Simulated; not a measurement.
Crystal: NbCo2.

```
CELL_PARAMETERS angstrom
0.00000 3.38700 3.38700
3.38700 0.00000 3.38700
3.38700 3.38700 0.00000
ATOMIC_POSITIONS crystal
Nb 0.75000 0.75000 0.75000
Nb 0.50000 0.50000 0.50000
Co 0.12500 0.62500 0.12500
Co 0.12500 0.12500 0.62500
Co 0.62500 0.12500 0.12500
Co 0.12500 0.12500 0.12500
```

Base run:

```yaml
Program: an electronic-structure code
Functional: PBEsol
Potentials_or_basis: all-electron LAPW, scalar-relativistic
Cutoff: 312 eV (chosen from the basis error)
Basis_error_allowed: 0.002 eV/atom
k_mesh: 7 × 7 × 7
Occupations: fermi-dirac, width 0.05 eV
Spin: collinear spin, ferromagnetic start
Starting_moments: "[0.0, 0.0, 2.0, 2.0, 2.0, 2.0] μB"
```

Its results: pressure -12.9 GPa; net moment 0.97 μB per cell; site moments Nb -0.03; Co +0.27 μB.

**Question.** The run is repeated on the same cell with these changes: functional from PBEsol to r2SCAN. What comes out?

**Answer.** Pressure 0.5 GPa; net moment 6.62 μB per cell; site moments Nb +0.26; Co +1.58 μB.

Wall time of the runs with 6 atoms in the input: PBEsol band structure, 56 s; r2SCAN band structure, 94 s. They ran on 4 threads of Arm Neoverse V1. The times give a sense of scale, and aren't a controlled comparison. The hosts were shared, so the times are rough. The program was a development build.
